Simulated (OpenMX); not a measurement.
# Sb (P2_1/m) in OpenMX: equation of state

Aim: energy against volume of Sb in PBE, for its equilibrium volume and stiffness.

Everything below comes from runs of OpenMX 3.8.5. Logs are shortened: lines on timing, memory, paths and dates and some standing lists are left out, and cuts for length are marked.

### 1 The structure

Symmetry: P2_1/m, No. 11, monoclinic system. The conventional cell has a = 3.122 Å, b = 4.348 Å, c = 4.406 Å, α = 90.00°, β = 90.51°, γ = 90.00°. Sb (site symmetry m) is surrounded by 6 Sb at 3.04 to 3.15 Å.

This isn't the form of Sb at room conditions, which is rhombohedral.

### 2 Single point, PBE, 29.31 Å³/atom (volume scaled by 0.98)

The input, Sb.dat:

```
System.CurrrentDirectory             ./
System.Name                          Sb
DATA.PATH                            ./DFT_DATA13
level.of.stdout                      1
level.of.fileout                     0
Species.Number                       1
<Definition.of.Atomic.Species
  Sb  Sb7.0-s3p2d2           Sb_PBE13
Definition.of.Atomic.Species>

Atoms.Number                         2
Atoms.SpeciesAndCoordinates.Unit     FRAC
<Atoms.SpeciesAndCoordinates
    1  Sb    0.0113890000    0.2500000000    0.2411660000   7.500  7.500
    2  Sb    0.9886110000    0.7500000000    0.7588340000   7.500  7.500
Atoms.SpeciesAndCoordinates>

Atoms.UnitVectors.Unit               Ang
<Atoms.UnitVectors
     3.1014456505    0.0000000000    0.0000000000
     0.0000000000    4.3183391477    0.0000000000
    -0.0386538176    0.0000000000    4.3762816325
Atoms.UnitVectors>

scf.XcType                           GGA-PBE
scf.SpinPolarization                 off
scf.ElectronicTemperature            580.226
scf.maxIter                          100
scf.EigenvalueSolver                 band
scf.Kgrid                            9 7 7
scf.Mixing.Type                      rmm-diisk
scf.Init.Mixing.Weight               0.05
scf.Min.Mixing.Weight                0.001
scf.Max.Mixing.Weight                0.3
scf.Mixing.History                   25
scf.Mixing.StartPulay                8
scf.criterion                        1.0e-8
MD.Type                              nomd
scf.Ngrid                            42 60 60
scf.energycutoff                     500.0
```

Potentials or basis: OpenMX 2013 PBE set, Sb7.0-s3p2d2, fixed grid of 42 × 60 × 60 points.

Started as:

```sh
$ openmx Sb.dat -nt 1 > Sb.std
```

Sb.out:

```text
Required cutoff energy (Ryd) for 3D-grids = 519.9788
      Used cutoff energy (Ryd) for 3D-grids = 506.8812, 533.5450, 519.5102
  Num. of grids of a-, b-, and c-axes = 42, 60, 60

  Num.Grid1.    42
  Num.Grid2.    60
  Num.Grid3.    60

  Cell_Volume =    395.532972087635 (Bohr^3)
  GridVol     =      0.002615958810 (Bohr^3)
  Cell vectors (bohr) of the grid cell (gtv)
    gtv_a =  0.139544820188,  0.000000000000,  0.000000000000
    gtv_b =  0.000000000000,  0.136007961915,  0.000000000000
    gtv_c = -0.001217418728,  0.000000000000,  0.137832885571
    |gtv_a| =  0.139544820188
    |gtv_b| =  0.136007961915
    |gtv_c| =  0.137838261935

***********************************************************

***********************************************************
                  SCF history at MD= 1
***********************************************************

   SCF=   1  NormRD=  1.000000000000  Uele= -27.280897118155
   SCF=   2  NormRD=  0.316557822556  Uele= -27.306228200256
   SCF=   3  NormRD=  0.296903933162  Uele= -27.328887087346
   SCF=   4  NormRD=  0.198402325265  Uele= -27.442757279532
   SCF=   5  NormRD=  0.134293238806  Uele= -27.514301859118
   SCF=   6  NormRD=  0.091984439546  Uele= -27.559300992891
   SCF=   7  NormRD=  0.063675628861  Uele= -27.587626209631
   SCF=   8  NormRD=  0.044482895845  Uele= -27.605465978174
   SCF=   9  NormRD=  0.003064364197  Uele= -27.637177200271
   SCF=  10  NormRD=  0.000431364831  Uele= -27.635813362865
   SCF=  11  NormRD=  0.000064546196  Uele= -27.635799896332
   SCF=  12  NormRD=  0.000003175208  Uele= -27.635774577559
   SCF=  13  NormRD=  0.000000692966  Uele= -27.635774850507
   SCF=  14  NormRD=  0.000000063991  Uele= -27.635775182230
   SCF=  15  NormRD=  0.000000004980  Uele= -27.635775194214
   SCF=  16  NormRD=  0.000000000187  Uele= -27.635775195572

***********************************************************
        Total energy (Hartree) at MD = 1
***********************************************************

  Uele.        -27.635775195572

  Ukin.        114.418027054160
  UH0.       -1406.953691801252
  UH1.           0.001392179543
  Una.         -87.074335009738
  Unl.         -27.267348167536
  Uxc0.        -17.265995109160
  Uxc1.        -17.265995109160
  Ucore.      1268.091404347883
  Uhub.          0.000000000000
  Ucs.           0.000000000000
  Uzs.           0.000000000000
  Uzo.           0.000000000000
  Uef.           0.000000000000
  UvdW           0.000000000000
  Utot.       -173.316541615261

  Note:
[... 19 lines left out ...]
  (see also PRB 72, 045121(2005) for the energy contributions)

  Chemical potential (Hartree)      -0.146720161348

***********************************************************
           Eigenvalues (Hartree) of SCF KS-eq.
***********************************************************

   Chemical Potential (Hatree) =  -0.14672016134771
   Number of States            =  29.99999999999992
   Eigenvalues
              Up-spin           Down-spin

   kloop=0
   k1=  -0.44444 k2=  -0.42857 k3=  -0.42857

    1   -1.21460871405894  -1.21460871405894
    2   -1.21418932414138  -1.21418932414138
    3   -1.21418774380791  -1.21418774380791
    4   -1.21401389996410  -1.21401389996410
    5   -1.21201633581205  -1.21201633581205
    6   -1.21193619750522  -1.21193619750522
[... 14 lines left out ...]
   21    0.34488276471754   0.34488276471754
   22    0.35942017821193   0.35942017821193
   [... 16 higher levels ...]

   kloop=1
   k1=  -0.44444 k2=  -0.42857 k3=  -0.28571

    1   -1.21448018132731  -1.21448018132731
    2   -1.21401797291572  -1.21401797291572
    3   -1.21380514429831  -1.21380514429831
    4   -1.21320495170864  -1.21320495170864
    5   -1.21226083506215  -1.21226083506215
    6   -1.21204052863652  -1.21204052863652
[... 14 lines left out ...]
   21    0.25929543430129   0.25929543430129
   22    0.27280724627725   0.27280724627725
   [... 16 higher levels ...]

   [... 218 further k-points ...]

   kloop=220
   k1=   0.00000 k2=  -0.00000 k3=   0.00000

    1   -1.21767030785181  -1.21767030785181
    2   -1.21718170791702  -1.21718170791702
    3   -1.21392702644766  -1.21392702644766
    4   -1.21392202348595  -1.21392202348595
    5   -1.21222309542219  -1.21222309542219
    6   -1.21215648048728  -1.21215648048728
[... 14 lines left out ...]
   21    0.13562288380360   0.13562288380360
   22    0.17977606481642   0.17977606481642
   [... 16 higher levels ...]

***********************************************************
                   Mulliken populations
***********************************************************

  Total spin moment (muB)   0.000000000

                    Up spin      Down spin     Sum           Diff
      1   Sb      7.500000000  7.500000000  15.000000000   0.000000000
      2   Sb      7.500000000  7.500000000  15.000000000   0.000000000

 Sum of MulP: up   =    15.00000 down          =    15.00000
              total=    30.00000 ideal(neutral)=    30.00000

  Decomposed Mulliken populations

    1   Sb          Up spin      Down spin     Sum           Diff
            multiple
  s           0    0.911825034  0.911825034   1.823650068   0.000000000
   sum over m      0.911825034  0.911825034   1.823650068   0.000000000
  s           1    0.030444597  0.030444597   0.060889193   0.000000000
   sum over m      0.030444597  0.030444597   0.060889193   0.000000000
  s           2   -0.000931734 -0.000931734  -0.001863467   0.000000000
   sum over m     -0.000931734 -0.000931734  -0.001863467   0.000000000
   sum over m+mul  0.941337897  0.941337897   1.882675794   0.000000000
  px          0    0.434777148  0.434777148   0.869554297   0.000000000
  py          0    0.437626367  0.437626367   0.875252734   0.000000000
  pz          0    0.436069639  0.436069639   0.872139279   0.000000000
   sum over m      1.308473155  1.308473155   2.616946310   0.000000000
  px          1   -0.011279644 -0.011279644  -0.022559289   0.000000000
  py          1   -0.010382598 -0.010382598  -0.020765196   0.000000000
  pz          1   -0.010900597 -0.010900597  -0.021801193   0.000000000
   sum over m     -0.032562839 -0.032562839  -0.065125678   0.000000000
   sum over m+mul  1.275910316  1.275910316   2.551820632   0.000000000
  d3z^2-r^2   0    0.999903553  0.999903553   1.999807106   0.000000000
  dx^2-y^2    0    0.999629560  0.999629560   1.999259121   0.000000000
  dxy         0    1.000071630  1.000071630   2.000143259   0.000000000
  dxz         0    1.000081222  1.000081222   2.000162444   0.000000000
  dyz         0    0.999552545  0.999552545   1.999105090   0.000000000
   sum over m      4.999238510  4.999238510   9.998477019   0.000000000
  d3z^2-r^2   1    0.049069805  0.049069805   0.098139610   0.000000000
  dx^2-y^2    1    0.075223918  0.075223918   0.150447837   0.000000000
  dxy         1    0.034176735  0.034176735   0.068353470   0.000000000
  dxz         1    0.034669307  0.034669307   0.069338614   0.000000000
  dyz         1    0.090373512  0.090373512   0.180747025   0.000000000
   sum over m      0.283513277  0.283513277   0.567026555   0.000000000
   sum over m+mul  5.282751787  5.282751787  10.565503574   0.000000000

    2   Sb          Up spin      Down spin     Sum           Diff
            multiple
  s           0    0.911825034  0.911825034   1.823650068   0.000000000
   sum over m      0.911825034  0.911825034   1.823650068   0.000000000
  s           1    0.030444597  0.030444597   0.060889193   0.000000000
   sum over m      0.030444597  0.030444597   0.060889193   0.000000000
  s           2   -0.000931734 -0.000931734  -0.001863467   0.000000000
   sum over m     -0.000931734 -0.000931734  -0.001863467   0.000000000
   sum over m+mul  0.941337897  0.941337897   1.882675794   0.000000000
  px          0    0.434777148  0.434777148   0.869554297   0.000000000
  py          0    0.437626367  0.437626367   0.875252734   0.000000000
  pz          0    0.436069639  0.436069639   0.872139279   0.000000000
   sum over m      1.308473155  1.308473155   2.616946310   0.000000000
  px          1   -0.011279644 -0.011279644  -0.022559289   0.000000000
  py          1   -0.010382598 -0.010382598  -0.020765196   0.000000000
  pz          1   -0.010900597 -0.010900597  -0.021801193   0.000000000
   sum over m     -0.032562839 -0.032562839  -0.065125678   0.000000000
   sum over m+mul  1.275910316  1.275910316   2.551820632   0.000000000
  d3z^2-r^2   0    0.999903553  0.999903553   1.999807106   0.000000000
  dx^2-y^2    0    0.999629560  0.999629560   1.999259121   0.000000000
  dxy         0    1.000071630  1.000071630   2.000143259   0.000000000
  dxz         0    1.000081222  1.000081222   2.000162444   0.000000000
  dyz         0    0.999552545  0.999552545   1.999105090   0.000000000
   sum over m      4.999238510  4.999238510   9.998477019   0.000000000
  d3z^2-r^2   1    0.049069805  0.049069805   0.098139610   0.000000000
  dx^2-y^2    1    0.075223918  0.075223918   0.150447837   0.000000000
  dxy         1    0.034176735  0.034176735   0.068353470   0.000000000
  dxz         1    0.034669307  0.034669307   0.069338614   0.000000000
  dyz         1    0.090373512  0.090373512   0.180747025   0.000000000
   sum over m      0.283513277  0.283513277   0.567026555   0.000000000
   sum over m+mul  5.282751787  5.282751787  10.565503574   0.000000000

***********************************************************
       xyz-coordinates (Ang) and forces (Hartree/Bohr)
***********************************************************

<coordinates.forces
  2
    1    Sb     0.02600   1.07958   1.05541  -0.000626344301 -0.000000000379  0.003705513069
    2    Sb     3.03679   3.23875   3.32087   0.000626344301  0.000000000379 -0.003705513069
coordinates.forces>

***********************************************************
       Fractional coordinates of the final structure
***********************************************************

     1     Sb     0.01138900000000   0.25000000000000   0.24116600000000
     2     Sb     0.98861100000000   0.75000000000000   0.75883400000000
```

Run time: 1.8 min. Hardware: 1 thread of Arm Neoverse N1, shared host; peak memory 1 GiB.

What came out:

```yaml
Free_energy: -4716.1934 eV
Largest_force: 0.193 eV/Å
Band_gap_on_the_k_mesh: none (metal or under the smearing width)
```

Caveat: the basis has few d functions beyond the semicore shells, which can make volumes several per cent too large; the basis of atomic orbitals isn't converged, which shifts pressures, moduli and gaps.

[end of part 1 of 2]
